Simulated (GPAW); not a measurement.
Crystal: AlPt3.

```
Pt Al
1.0
     3.88993    0.00000    0.00000
     0.00000    3.88993    0.00000
     0.00000    0.00000    3.88993
Pt Al
3 1
Direct
  0.50000 0.00000 0.50000
  0.50000 0.50000 0.00000
  0.00000 0.50000 0.50000
  0.00000 0.00000 0.00000
```

The cell comes from a database or a generator and needn't be the stable form of this composition.

Base run:

| Item | Value |
| --- | --- |
| Program | GPAW 26.7.0 |
| Functional | PBE |
| Potentials or basis | GPAW PAW data sets (gpaw-data 1.2.1) |
| Cutoff | 600 eV |
| Basis | pw |
| k mesh | 7 × 7 × 7 |
| Occupations | fermi-dirac, width 0.05 eV |
| Spin | no spin polarisation |
| Hubbard terms | Pt d U = 1 eV |

Its results: band gap on the k mesh none (metal or under the smearing width); pressure 4.3 GPa.

Q: After a change of settings the same cell gave: band gap on the k mesh none (metal or under the smearing width); pressure -1.8 GPa. Which change was it?
A. hubbard terms from Pt d U = 1 eV to Pt d U = 8 eV
B. hubbard terms from Pt d U = 1 eV to none
C. hubbard terms from Pt d U = 1 eV to Pt d U = 3 eV

A: A.

Caveats: U without spin polarisation on a metal has little footing; the U is typed as a test and isn't derived for this compound.

Wall-clock times with 4 atoms in the input: PBE+U single point (7 runs), 34 to 42 s each; PBE single point, 41 s. They ran on one thread of Arm Neoverse V2. The times give a sense of scale, and aren't a controlled comparison. The hosts were shared with other jobs.
